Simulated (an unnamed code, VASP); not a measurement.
**BP in VASP and in the unnamed code**

Contents of INCAR:

```
PREC = Accurate
ENCUT = 520
EDIFF = 1E-6
ISMEAR = 0
SIGMA = 0.05
LREAL = F
LASPH = T
NELM = 100
ALGO = Fast
ISIF = 2
LWAVE = F
LCHARG = F
NBANDS = 16
```

KPOINTS

```
Automatic mesh
0
Gamma
  12 12 6
```

POSCAR

```
BP
1.0
    3.1883156361      0.0000000000      0.0079707891
   -1.5941578181      2.7611623362     -0.0039853945
    0.0132251838      0.0000000000      5.2900735300
B P
2 2
Direct
    0.6666666667      0.3333333333      0.5004073400
    0.3333333333      0.6666666667      0.0004073400
    0.6666666667      0.3333333333      0.8745926600
    0.3333333333      0.6666666667      0.3745926600
```

Input for the unnamed code:

```yaml
crystal:
  lattice:
    - [3.1883156361, 0.0, 0.0079707891]
    - [-1.5941578181, 2.7611623362, -0.0039853945]
    - [0.0132251838, 0.0, 5.29007353]
  atoms:
    - { symbol: B, position: [0.6666666667, 0.3333333333, 0.50040734] }
    - { symbol: B, position: [0.3333333333, 0.6666666667, 0.00040734] }
    - { symbol: P, position: [0.6666666667, 0.3333333333, 0.87459266] }
    - { symbol: P, position: [0.3333333333, 0.6666666667, 0.37459266] }
basis:
  ecutwfc: 420
kpoints:
  mp_grid: { grid: [12, 12, 6] }
hamiltonian:
  xc: lda
scf:
  occupations: { method: gaussian, width: 0.05 }
output:
  forces: true
  stress: true
  eigenvalues: true
```

Change from the starting cell: strain +0.0050 x Voigt [0, 0, 0, 0, 1, 0], atoms carried along.

Alike in both runs: task single point; functional LDA; k mesh 12 × 12 × 6; occupations gaussian, width 0.05 eV; no spin polarisation.

```csv
,VASP,unnamed code
version,VASP 6.6.1,unnamed code
potentials or method,"VASP PAW LDA potentials, release 64 (B, P)","scalar-relativistic, plane waves, PAW"
plane-wave cutoff (eV),520,420
valence electrons in the cell,16,16
```

|  | VASP | unnamed code | unnamed code less VASP |
| --- | --- | --- | --- |
| gap on the k mesh at the Fermi level (eV) | 0.90 | 0.91 | +0.006 |
| least direct gap on the mesh (eV) | 2.72 | 2.72 | 0.000 |
| pressure (GPa) | -4.8 | -4.7 | +0.08 |
| largest component of the traceless stress (GPa) | 0.73 | 0.73 | 0.000 |
| rms of the force components (eV/Å) | 0.016 | 0.016 | 0.0000 |

Atom by atom the forces differ by 0.001 eV/Å (rms over components).

A k mesh can miss the band edges.

How long it took:

|  | VASP | unnamed code |
| --- | --- | --- |
| wall time | not given | 8.7 s |
| run on | 1 core | 1 thread |
| processor | AMD EPYC 7R13 (Zen 3) | not recorded |
| launch command | `mpirun -np 1 vasp_std > vasp.out` | `dft run input.yaml --threads 1 --pin off --max-ram 1228MiB --backend cpu --events-out ev --progress --plain --runs-dir out` |

Each time is that of a single run on a shared host, so it is rough. A run may also have computed things that aren't shown. The unnamed code was a development build. These times show the scale of the cost.
